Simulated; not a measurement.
Crystal: TiCo3.

```
Co Ti
1.0
     3.57100    0.00000    0.00000
     0.00000    3.57100    0.00000
     0.00000    0.00000    3.57100
Co Ti
3 1
Direct
  0.50000 0.50000 0.00000
  0.50000 0.00000 0.50000
  0.00000 0.50000 0.50000
  0.00000 0.00000 0.00000
```

```yaml
Program: an electronic-structure code
Task: single point
Functional: PBE
Potentials_or_basis: built-in PAW
Cutoff: "420 eV (not typed: the program's choice for these potentials)"
k_mesh: 8 × 8 × 8
Occupations: fermi-dirac, width 0.05 eV
Spin: collinear spin, ferromagnetic start
Starting_moments: "[2.0, 2.0, 2.0, 1.0] μB"
```

On this cell: pressure 5.7 GPa; largest force zero by symmetry; net moment 2.56 μB per cell; site moments Co +1.04; Ti -0.35 μB; band gap on the k mesh none (metal or under the smearing width).

The same run follows on a disturbed copy (atoms moved at random, drawn with an rms of 0.05 Å):

```
CELL_PARAMETERS angstrom
3.57100 0.00000 0.00000
0.00000 3.57100 0.00000
0.00000 0.00000 3.57100
ATOMIC_POSITIONS crystal
Co 0.49342 0.50418 0.99762
Co 0.50456 0.99493 0.50257
Co 0.98647 0.50451 0.50420
Ti 0.99035 0.00926 0.98876
```

Q: What does the disturbed cell give?

A: The energy (extrapolated to zero smearing) moves by +9.0 meV/atom; pressure 6.1 GPa; largest force 0.642 eV/Å; net moment 2.55 μB per cell; site moments Co +1.04; Ti -0.33 μB; band gap on the k mesh none (metal or under the smearing width).

Forces in eV/Å, atoms in the order of the input:
```
Co  -0.125 -0.032  0.169
Co  -0.516  0.227 -0.308
Co   0.327 -0.046 -0.365
Ti   0.313 -0.149  0.504
```

Stress tensor (GPa, compression positive):
```
 6.05 -0.16  0.09
-0.16  6.12 -0.07
 0.09 -0.07  6.03
```

Caveats: the starting moments weren't kept.

Run times: of two timed runs behind this (PBE single point; inputs of 4 atoms), the shorter needed 5.7 s of wall time and the longer 67 s, on 2 threads of Arm Neoverse V2. Launch command: `dft run input.yaml --threads 2 --pin off --max-ram 5120MiB --backend cpu --events-out ev --progress --plain --runs-dir out`. The hosts were shared with other jobs. The program was a development build.
